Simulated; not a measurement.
A generator proposed this cell of Hf₂Si.

```cif
data_structure
_symmetry_space_group_name_H-M 'P6mm'
_symmetry_Int_Tables_number 183
_cell_length_a 4.3376
_cell_length_b 4.3376
_cell_length_c 3.9995
_cell_angle_alpha 90.000
_cell_angle_beta 90.000
_cell_angle_gamma 120.000
_cell_volume 65.17
loop_
_atom_site_label
_atom_site_type_symbol
_atom_site_symmetry_multiplicity
_atom_site_Wyckoff_symbol
_atom_site_fract_x
_atom_site_fract_y
_atom_site_fract_z
_atom_site_occupancy
Hf1 Hf 2 b 0.33333 0.66667 0.38992 1
Si1 Si 1 a 0.00000 0.00000 0.49895 1
```

Level of theory: DFT PBE, scalar-relativistic, plane waves, PAW. Plane waves to 420 eV, a k mesh through Γ of 6×6×4 on the computed 3-atom cell and Gaussian smearing (0.10 eV); no spin polarisation.

Formation energies are uncorrected and refer to the elements' standard structures at the same level.

Question: Estimate its pressure, forces and energy as it stands.

Answer: The pressure is 22.2 GPa (the mean over three directions, positive in compression), the largest force is 1.71 eV/Å, and the energy is +1.38 eV/atom against the elements. The shortest distance is 2.50 Å.

Question: Is it a good guess?

Answer: A poor one: relaxing gains about 1.2 eV/atom (the start's value is from the coarse mesh, so the gain is rough) in 22 ionic steps and ends at +0.23 eV/atom on the finer mesh. The symmetry stays P6mm (No. 183). The volume per atom shrinks by 11.4 %, from 21.7 to 19.2 Å³. The shortest distance goes from 2.50 Å (Hf–Hf) to 2.76 Å (Hf–Hf). The ratio c/a of the conventional cell changes by a factor of 0.66. Conventional cell: a = 4.777 Å, c = 2.922 Å. Hf is surrounded by 5 Hf at 2.76–2.92 Å, 3 Si at 2.91 Å and 3 Si at 3.41 Å; Si is surrounded by 6 Hf at 2.91 Å, 2 Si at 2.92 Å and 6 Hf at 3.41 Å.

The last run used a 12×12×16 mesh (in the run's order of axes) for its 3-atom cell and Gaussian smearing of 0.10 eV. Spin–orbit coupling, which can matter for Hf, is left out. The relaxation can't lower the symmetry of the start, and the grade says only how near the guess is to its own end. Symmetry constrained the relaxation, so the result can be a saddle point. Another cell of Hf2Si relaxed alike, in I4/mcm (a Materials Project cell), lies 0.97 eV/atom lower, so this cell isn't the stable form at this level.

Wall time of the runs, where recorded: PBE single point (3 atoms), 1.5 s; PBE cell relaxation (4 runs, 3 to 6 atoms), 8.9 to 73 s each. They ran on one thread of AMD EPYC 9R45 (Zen 5). Launch command: `dft run input.yaml --threads 1 --pin off --max-ram 2560MiB --backend cpu --events-out ev --progress --plain --runs-dir out`. Each time covers all that its run computed. The hosts were shared, and the program was a development build.
